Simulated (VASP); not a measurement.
Input of a VASP 6.6.1 run:

INCAR

```
  ALGO = Fast
  EDIFF = 1E-6
  ENCUT = 520
  GGA = PE
  ISIF = 2
  ISMEAR = 0
  LASPH = True
  LCHARG = True
  LELF = True
  LREAL = False
  LVHAR = True
  LWAVE = False
  NBANDS = 18
  NELM = 60
  PREC = Accurate
  SIGMA = 0.1
```

KPOINTS

```
k-points
0
Gamma
  14 14 12
```

POSCAR

```
HgPd
1.0
    3.0700519256      0.0000000000      0.0000000000
    0.0000000000      3.0700519256      0.0000000000
    0.0000000000      0.0000000000      3.8178252641
Hg Pd
1 1
Direct
    0.0000000000      0.0000000000      0.0000000000
    0.5000000000      0.5000000000      0.5000000000
```

Potentials or basis: VASP PAW PBE potentials, release 64 (Hg, Pd).

Command:

```console
$ cat potpaw_PBE.64/Hg/POTCAR potpaw_PBE.64/Pd/POTCAR > POTCAR
$ mpirun -np 1 vasp_std > vasp.out
```

(1) Estimate the pressure.

(2) Predict the band gap on the k mesh.

Answers

(1) 0.7 GPa.

(2) none (metal or under the smearing width).

Run time: the PBE single point behind this (2 atoms in its input) needed 36 s of wall time on one MPI rank of Intel Xeon 6975P-C (Granite Rapids). The host was shared with other jobs.
